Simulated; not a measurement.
**KF (Carobbiite): the effect of functional**

KF (Carobbiite):

```
K F
1.0
     0.00000    2.68954    2.68954
     2.68954    0.00000    2.68954
     2.68954    2.68954    0.00000
K F
1 1
Direct
  0.00000 0.00000 0.00000
  0.50000 0.50000 0.50000
```

The cell isn't the ideal one: volume scaled by 1.02.

Alike in all runs:

* Program: an electronic-structure code
* Task: single point
* Potentials or basis: all-electron LAPW, scalar-relativistic
* Basis error allowed: 0.001 eV/atom
* k mesh: 9 × 9 × 9
* Occupations: fermi-dirac, width 0.05 eV
* Spin: no spin polarisation

Problem. One run gave: gap on the mesh 5.94 eV; pressure -1.2 GPa. Which functional did it use?
A. PBEsol
B. r2SCAN
C. LDA

Solution. A.

| functional | cutoff | gap on the mesh (eV) | pressure (GPa) |
| --- | --- | --- | --- |
| LDA | 200 eV (chosen from the basis error) | 5.70 | -4.0 |
| PBEsol | 201 eV (chosen from the basis error) | 5.94 | -1.2 |
| r2SCAN | 201 eV (chosen from the basis error) | 6.73 | -1.1 |

Caveats: an odd mesh through Γ misses points on the zone boundary, where band edges often lie.

Wall-clock times with 2 atoms in the input: r2SCAN single point, 4.8 s; LDA single point, 6.4 s; PBEsol single point, 7.2 s. They ran on one thread of AMD EPYC 7R43 (Zen 3). The times give a sense of scale, and aren't a controlled comparison. The hosts were shared, so the times are rough. The program was a development build.
